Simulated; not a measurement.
# CdO (Monteponite) (Fm-3m): notebook

Aim: see how the results for CdO (Monteponite) move with the level of theory and the settings. Levels: LDA, PBE+D4. Tasks: phonons, single point, equation of state.

All numbers are computed with an electronic-structure code; they aren't measurements. Logs are shortened: lines on timing, memory, paths and dates and some standing lists are left out, and cuts for length are marked.

**1. The crystal as given**

Symmetry: Fm-3m, No. 225, cubic system. The conventional cell has a = 4.699 Å, b = 4.699 Å, c = 4.699 Å, α = 90.00°, β = 90.00°, γ = 90.00°. Around Cd (site symmetry m-3m) lie 6 O at 2.35 Å. O (site symmetry m-3m) is surrounded by 6 Cd at 2.35 Å.

**2. Phonons, LDA**

File input.yaml:

```yaml
crystal:
  lattice:
    - [0.0, 2.3495, 2.3495]
    - [2.3495, 0.0, 2.3495]
    - [2.3495, 2.3495, 0.0]
  atoms:
    - { symbol: Cd, position: [0.0, 0.0, 0.0] }
    - { symbol: O, position: [0.5, 0.5, 0.5] }
hamiltonian:
  xc: lda
  pseudopotentials: { kind: paw }
kpoints:
  mp_grid: { grid: [8, 8, 8] }
scf:
  occupations: { method: fermi_dirac, width: 0.05 }
phonons:
  method: dfpt
  qmesh: [2, 2, 2]
  temperatures: { t_max: 1000, t_step: 100 }
  qpath:
    path:
      - [[0.0, 0.0, 0.0], [0.5, 0.0, 0.5], [0.5, 0.25, 0.75], [0.375, 0.375, 0.75], [0.0, 0.0, 0.0], [0.5, 0.5, 0.5], [0.625, 0.25, 0.625], [0.5, 0.25, 0.75], [0.5, 0.5, 0.5], [0.375, 0.375, 0.75]]
      - [[0.625, 0.25, 0.625], [0.5, 0.0, 0.5]]
    npoints: 8
```

Potentials or basis: built-in PAW.

On the command line:

```bash
$ dft run input.yaml --threads 2 --pin off --max-ram 5120MiB --backend cpu --events-out ev --progress --plain --runs-dir out
```

Output:

```text
Warning: RAYON_NUM_THREADS=2 ignored (pool sized by the plan → 2); use --threads N
Engine: dft, aarch64-unknown-linux-gnu
Pseudopotentials: kind: paw
Pseudopotential: Cd, paw, valence charge 20, recommended cutoff 420 eV (normal), Cd.paw
Pseudopotential: O, paw, valence charge 6, recommended cutoff 420 eV (normal), O.paw
Functional definition: SPW92
  exchange = slater_x
  correlation = pw_c
Crystal: 2 atoms, lattice volume = 25.939 Å³
Basis set: ecut = 420 eV, 531 PW (Γ), exchange–correlation on 48×48×48 points (8 copies of the dense FFT grid, shifted against one another)
Bands: 17, of which v1, the nominal top of the filled ones, is band 13 counted from 1 (12 counted from 0)
Symmetry: 48 space group operations
k-points: 29 of 512
Non-local potential: Cd, projectors of the file, l = 0: 3, l = 1: 2, l = 2: 2, l = 3: 1
Non-local potential: O, projectors of the file, l = 0: 2, l = 1: 2, l = 2: 1
PAW form: soft (Blöchl's): semilocal exchange-correlation on the pseudo side does not see the compensation charge
PAW frozen core: Cd, regenerated for the run's functional, and the local potential with it (the file was generated under x = pbe(κ = 0.804, μ = 0.2195149727645171), c = pbe(β = 0.06672455060314922))
PAW frozen core: O, regenerated for the run's functional, and the local potential with it (the file was generated under x = pbe(κ = 0.804, μ = 0.2195149727645171), c = pbe(β = 0.06672455060314922))
PAW one-centre angular grid: Cd, 590 points (default); XC on 64 Gauss nodes
PAW one-centre angular grid: O, 110 points (default); XC on 64 Gauss nodes
Initial density: superposition of atomic densities (neutral atoms: chi_scale 0, normalization atom), corrected by the library's trained network
Initial wavefunctions: pseudopotential atomic-orbital guess
Functional: x = slater, c = lda
SCF iter   1: F=—  HF=-8672.742087 eV  |F-HF|=—  |Δ(HF+E_count)|=         —  Δρ=1.95e-2  dr2=8.59e-2  ethr=1.77e-3  ⟨swp⟩=5.1  Hψ=2194  notcnv=0
preconditioner: auto → none  [insulator: Δε(μ)=0.740 eV  Ē_g=15.107 eV  σ=0.050 eV  W_gap=0.94  n_scr=14 (ndim 8)  ℏωp=30.9 eV  f_vac=0.000  D(μ)=0.08/eV (n_scr^D=0)  ε∞_Penn≈5.2]
SCF iter   2: F=—  HF=-8672.721537 eV  |F-HF|=—  |Δ(HF+E_count)|=   2.06e-2  Δρ=6.79e-3  dr2=1.29e-2  ethr=3.30e-4  ⟨swp⟩=3.0  Hψ=1061  notcnv=0
SCF iter   3: F=—  HF=-8672.718546 eV  |F-HF|=—  |Δ(HF+E_count)|=   2.99e-3  Δρ=2.19e-3  dr2=9.00e-4  ethr=4.95e-5  ⟨swp⟩=2.5  Hψ=758  notcnv=0
SCF iter   4: F=—  HF=-8672.718254 eV  |F-HF|=—  |Δ(HF+E_count)|=   2.92e-4  Δρ=5.23e-4  dr2=3.03e-5  ethr=3.46e-6  ⟨swp⟩=2.7  Hψ=896  notcnv=0
SCF iter   5: F=—  HF=-8672.718241 eV  |F-HF|=—  |Δ(HF+E_count)|=   1.37e-5  Δρ=2.58e-5  dr2=6.43e-8  ethr=1.17e-7  ⟨swp⟩=2.2  Hψ=594  notcnv=0
SCF iter   6: F=—  HF=-8672.718282 eV  |F-HF|=—  |Δ(HF+E_count)|=   4.19e-5  Δρ=5.16e-6  dr2=5.56e-9  ethr=2.47e-10  ⟨swp⟩=2.3  Hψ=736  notcnv=0
SCF iter   7: F=-8672.718282 eV  HF=-8672.718282 eV  |F-HF|=3.64e-12  |Δ(HF+E_count)|=  8.64e-10  Δρ=1.50e-7  dr2=3.05e-12  ethr=1.00e-12  ⟨swp⟩=4.1  Hψ=2322  notcnv=0
SCF 1 converged in 7 iterations: F = -8672.718282 eV  dr2 = 3.05e-12
Initial density: read from a saved state, or passed on in memory by an earlier SCF of this step, an earlier step, the calling program or the single point that the run made first
iter 1 solved again at ethr=9.10e-9 eV; its pass at ethr=3.10e-3 eV (dr2=2.37e-6 eV) is discarded
SCF iter   1: F=—  HF=-8672.718282 eV  |F-HF|=—  |Δ(HF+E_count)|=         —  Δρ=2.01e-7  dr2=8.28e-12  ethr=9.10e-9  ⟨swp⟩=3.1  Hψ=3523  notcnv=0
eigensolver tolerance schedule: the retry pair's looser diagonalisation over-reported the residual by 285774.63 of it (diagonalisation noise at 5.22 of the residual, at the tolerance the schedule requests for it); recorded, not acted on — ethr = c·dr2/N_el stays at c = 1.0e-1
preconditioner: auto → none  [insulator: Δε(μ)=0.862 eV  Ē_g=15.208 eV  σ=0.050 eV  W_gap=0.94  n_scr=14 (ndim 8)  ℏωp=30.9 eV  f_vac=0.000  D(μ)=0.08/eV (n_scr^D=0)  ε∞_Penn≈5.1]
iter 2 did not close the SCF: its close was put off for the readings that it lacked (scf_convergence_deferred on its scf_iter line)
SCF iter   2: F=-8672.718282 eV  HF=-8672.718282 eV  |F-HF|=0.00e0  |Δ(HF+E_count)|=   2.54e-9  Δρ=1.06e-7  dr2=1.59e-12  ethr=1.00e-12  ⟨swp⟩=2.1  Hψ=869  notcnv=0
iter 3 did not close the SCF: its close was put off for the readings that it lacked (scf_convergence_deferred on its scf_iter line)
SCF iter   3: F=-8672.718282 eV  HF=-8672.718282 eV  |F-HF|=1.82e-12  |Δ(HF+E_count)|=  1.82e-12  Δρ=4.86e-8  dr2=1.98e-13  ethr=1.00e-12  ⟨swp⟩=1.0  Hψ=493  notcnv=0
iter 4 did not close the SCF: its close was put off for the readings that it lacked (scf_convergence_deferred on its scf_iter line)
SCF iter   4: F=-8672.718282 eV  HF=-8672.718282 eV  |F-HF|=1.82e-12  |Δ(HF+E_count)|=    0.00e0  Δρ=1.07e-8  dr2=1.17e-14  ethr=1.00e-12  ⟨swp⟩=1.0  Hψ=493  notcnv=0
iter 5 did not close the SCF: its close was put off for the readings that it lacked (scf_convergence_deferred on its scf_iter line)
SCF iter   5: F=-8672.718282 eV  HF=-8672.718282 eV  |F-HF|=0.00e0  |Δ(HF+E_count)|=  1.82e-12  Δρ=3.37e-9  dr2=2.55e-15  ethr=1.00e-12  ⟨swp⟩=1.0  Hψ=493  notcnv=0
SCF iter   6: F=-8672.718282 eV  HF=-8672.718282 eV  |F-HF|=1.82e-12  |Δ(HF+E_count)|=  1.82e-12  Δρ=1.01e-9  dr2=2.25e-16  ethr=1.00e-12  ⟨swp⟩=1.0  Hψ=1102  notcnv=0
SCF 2 converged in 6 iterations: F = -8672.718282 eV  dr2 = 2.25e-16
phonons: the bands overlap, so this run is a metal and interpolates without the dipole-dipole term. If the crystal is really an insulator or semiconductor, its LO-TO splitting is missing
NSCF: frozen V_eff on 29 k-points
NSCF: frozen V_eff on 59 k-points
DFPT response loops at q = (0, 0, 0) (fractional): preconditioner auto → Kerker (q_TF=auto, 2.729 Å⁻¹) (partly filled bands, converged f_vac=0.000); β = 1.00, the filter's whole step (`scf.mixing.beta` (0.50) is not read by the response loops under this deck's `scf.mixing.preconditioner`; to damp them name `kerker` or `kerker_dos`, under which they read `scf.mixing.beta`, and type it under 1.00, their step now; both keys bind the ground state too); Broyden in place of MSR1
NSCF: frozen V_eff on 300 k-points
DFPT response loops at q = (0, 0, -0.5) (fractional): mixed as the last ones told, above
NSCF: frozen V_eff on 190 k-points
DFPT response loops at q = (0, -0.5, -0.5) (fractional): mixed as the last ones told, above
SCF converged after 7 iterations
Free energy (F): -8672.718282 eV
Harris-Foulkes:  -8672.718282 eV  (|F-HF|=3.64e-12)
Internal energy: -8672.717359 eV  (E = F + TS)
E sigma→0 (E₀):  -8672.717820 eV
Entropy (-TS):   -0.000924 eV (-0.462 meV/atom)
Fermi energy:    12.432023 eV
--- Per-component energies (eV) ---
  E_band       = -360.100171
  E_kinetic    = 678.204101
  E_local      = -3038.860784  (includes V_loc(G=0)·N_el)
  E_nonlocal   = 92.978151
  E_hartree    = 1401.075515
  E_xc         = -247.405256
  E_vxc        = -313.822444  (∫ρ·V_xc dr)
  E_paw        = -4095.974927  (= ΣΔE_a)
  E_vpaw       = -580.752754  (= ΣTr[D̂ρ^β])
  E_aug_tail   = 0.002423  (compensation charges beyond the density's cutoff)
  E_ewald      = -3463.600073
  E_core_change = 0.863490  (= ΣΔE_core)
  E_smearing   = -0.000924  (= −TS)
  E_closure    = 0.000000  (closes the sum)
  Σ components = -8672.718282   (vs F -8672.718282, Δ=0.00e0)
--- Band table (eV; the first three rows and the last of 29) ---
  k-point 0: bands = ["-87.8545", "-49.0184", "-49.0184", "-49.0184", "-4.8379", "5.6351", "5.6351", "5.6351", "5.9358", "5.9358", "10.8846", "10.8846", "10.8846", "11.7723", "26.6451", "29.1854", "29.1854"]
  k-point 1: bands = ["-87.8543", "-49.0209", "-49.0188", "-49.0188", "-4.7251", "5.5646", "5.6443", "5.6443", "5.8462", "5.8462", "9.7319", "11.1066", "11.1066", "13.1519", "25.0807", "27.8783", "27.8783"]
  k-point 2: bands = ["-87.8540", "-49.0270", "-49.0197", "-49.0197", "-4.4380", "5.2825", "5.3965", "5.3965", "5.9458", "5.9458", "8.7758", "11.6120", "11.6120", "14.8172", "22.2922", "25.9248", "25.9248"]
  k-point 28: bands = ["-87.8531", "-49.0299", "-49.0299", "-49.0253", "-4.0400", "5.4145", "5.4909", "5.4909", "6.3481", "6.5653", "9.2428", "9.2428", "10.3593", "18.0807", "21.0410", "21.0410", "22.8355"]
--- Phonons (Γ-DFPT): 2 representative perturbations + reference (Σ response iterations 7) ---
  ASR residual: 6.374e-5 → 0.000e0 eV/Å²; symmetrization residual: 1.777e-6 eV/Å²
  ASR residual per site (eV/Å²): 6.37e-5 9.36e-6
  Γ frequencies (cm⁻¹): 0.00 0.00 0.00 232.01 232.01 232.01
--- Phonons (arbitrary-q DFPT): 3 irreducible q on the 2×2×2 mesh ---
  q = [0.0000, 0.0000, 0.0000] (star 1, of the zone-centre solve; hermiticity 1.28e-6, symmetrization 6.33e-12): -0.00 -0.00 0.00 232.01 232.01 232.01
  q = [0.0000, 0.0000, -0.5000] (star 4, 2 solved perturbations on 150 of 512 k-point pairs; hermiticity 5.22e-9, symmetrization 2.61e-9): 98.95 98.95 175.82 175.82 197.53 420.29
  q = [0.0000, -0.5000, -0.5000] (star 3, 4 solved perturbations in 308 linear systems a pass and spin channel, the states on 95 of 512 k-point pairs; hermiticity 1.45e-7, symmetrization 1.81e-9): 94.67 94.67 147.54 295.39 295.39 366.77
  sum rule: each row above includes the acoustic sum rule's correction from the zone centre's row sums; it moved no ω² by more than (0.40 cm⁻¹)²
  mesh force constants: q→R imaginary residual 2.39e-17; ASR residual 6.374e-5 → 0.000e0 eV/Å²; symmetrization residual 4.441e-15 eV/Å²
  interpolated dispersion: 82 rows × 6 modes
  density of states and harmonic sums: on the 24×24×24 q-mesh, interpolated from the force constants of a 2×2×2 supercell (no non-analytic term)
  largest difference from the sums on the solved wave vectors: F 6.15e-2 eV, S 9.38e-5 and C_V 3.23e-5 eV/K
  zero-point energy: 0.074484 eV/cell   skipped modes (ω ≤ 0): 3   left out of the sums: 3.62e-5 of the cell's modes: C_V's classical limit lies that fraction below 3 k_B per atom; for a crystal, a wire or a layer, F and S can be off by more, and a phonons.interpolated_qmesh denser along its periods is the remedy for the sampling
```

It took 18 s on 2 threads of Arm Neoverse V1, shared host; peak memory 0.5 GiB.

What came out:

```
Free energy              : -8672.7183 eV
Band gap on the k mesh   : none (metal or under the smearing width)
Highest phonon frequency : 420 cm⁻¹
```

Levels at points of the mesh, in eV from the Fermi level:
| k point | band 11 | band 12 | band 13 | band 14 | band 15 | band 16 |
| --- | --- | --- | --- | --- | --- | --- |
| (0.00, 0.00, 0.00) | -1.55 | -1.55 | -1.55 | -0.66 | 14.21 | 16.75 |
| (0.00, 0.00, -0.50) | -3.99 | -0.14 | -0.14 | 4.14 | 7.00 | 11.48 |
| (0.00, -0.50, -0.50) | -4.56 | -2.52 | -2.52 | 3.51 | 8.21 | 10.99 |

Phonon frequencies in cm⁻¹ (negative: imaginary):
```tsv
q point	frequencies
(0.000, 0.000, 0.000)	0 0 0 232 232 232
(0.000, 0.000, -0.500)	99 99 176 176 198 420
(0.000, -0.500, -0.500)	95 95 148 295 295 367
```

Caveat: the q mesh is small, so phonon branches between its points and thermal values are rough; the PAW data sets come from PBE, with cores solved anew for the run's functional, which leaves a small shift of forces and pressure; this crystal is a semiconductor, whose small gap the functional closes, so the metal is an error of the method.

[end of part 1 of 2]
